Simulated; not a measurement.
Write the native input for the program that does the following.

```yaml
Task: single point
Functional: PBEsol
Potentials_or_basis: all-electron LAPW, scalar-relativistic
Cutoff: 295 eV (chosen from the basis error)
Basis_error_allowed: 0.001 eV/atom
k_mesh: 8 × 8 × 5
Occupations: fermi-dirac, width 0.05 eV
Spin: no spin polarisation
```

The system is TePtSe.

```
Pt Te Se
1.0
     3.90767    0.00000    0.00000
    -1.95383    3.38414    0.00000
     0.00000    0.00000    5.34241
Pt Te Se
1 1 1
Direct
  0.33333 0.66667 0.99249
  0.00000 0.00000 0.25261
  0.66667 0.33333 0.75490
```

The cell comes from a database or a generator and needn't be the stable form of this composition.

One way to write it, as run:

input.yaml

```yaml
crystal:
  lattice:
    - [3.9076674072, 0.0, 0.0]
    - [-1.9538337036, 3.3841392442, 0.0]
    - [0.0, 0.0, 5.34241448]
  atoms:
    - { symbol: Pt, position: [0.3333333333, 0.6666666667, 0.99248566] }
    - { symbol: Te, position: [0.0, 0.0, 0.25261467] }
    - { symbol: Se, position: [0.6666666667, 0.3333333333, 0.75489867] }
kpoints:
  mp_grid: { grid: [8, 8, 5] }
scf:
  occupations: { method: fermi_dirac, width: 0.05 }
hamiltonian:
  xc: pbesol
  pseudopotentials: { kind: all_electron, lapw: { basis_error: 0.001 } }
output:
  forces: true
  stress: true
  eigenvalues: true
  populations: true
```

Potentials or basis: all-electron LAPW, scalar-relativistic.

Command:

```sh
$ dft run input.yaml --threads 2 --pin off --max-ram 8192MiB --backend cpu --events-out ev --progress --plain --runs-dir out
```

It gave:

```yaml
Pressure: -2.4 GPa
Largest_force: 0.108 eV/Å
Band_gap_on_the_k_mesh: none (metal or under the smearing width)
Loewdin_charges: Pt +0.37; Te +0.13; Se -0.27 e
```

Caveat: the atomic charges don't sum to the cell's charge.

Run time: 40 s on 2 threads of Arm Neoverse V1 (shared host), peak memory 0.56 GiB.
